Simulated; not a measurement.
# CoO: iterations to self-consistency

The calculation used an electronic-structure code, DFT r2SCAN, scalar-relativistic, plane waves, PAW.

```
Co O
1.0
     3.19765    0.00000    0.00000
    -1.59882    2.76924    0.00000
     0.00000    0.00000    5.22871
Co O
2 2
Cartesian
  0.0000 0.0000 0.0182
  0.0000 1.8462 2.6319
  0.0000 0.0000 1.9430
  0.0000 1.8462 4.5571
```

```json
{
 "plane-wave cutoff": "500 eV",
 "Γ-centred k-mesh": "12×12×6",
 "occupation rule": "Gaussian smearing, 0.02 eV",
 "list of starting moments (μB, in atom order)": "-2.57 2.57 0.14 -0.14",
 "check for lower electronic states after the SCF": "off"
}
```

Each run starts from superposed atomic densities and uses the program's default quasi-Newton mixer with a history of 8 with its automatic preconditioner, at most 120 iterations and the default threshold on the density residual; only the mixing step differs.

Order these values of the mixing step from fewest iterations to most.
A. 0.02
B. 0.05
C. 0.8
D. 0.4
E. 1

E (12 iterations), C (13 iterations), D (16 iterations), B (34 iterations), A (54 iterations).

| mixing step | iterations | converged | density residual (eV) at iterations 1, 3, 5 |
| --- | --- | --- | --- |
| 0.02 | 54 | yes | 7.1 1.1 1.4 |
| 0.05 | 34 | yes | 7.1 0.78 0.41 |
| 0.4 | 16 | yes | 7.1 0.48 0.008 |
| 0.8 | 13 | yes | 7.1 0.57 0.027 |
| 1 | 12 | yes | 7.1 0.74 0.052 |

This wurtzite form isn't the usual stable structure of the compound.

Cost: 5 runs of about 18 core-minutes in all, on Intel Xeon Processor @ 2.50GHz (Skylake/Cascade Lake) (shared hosts).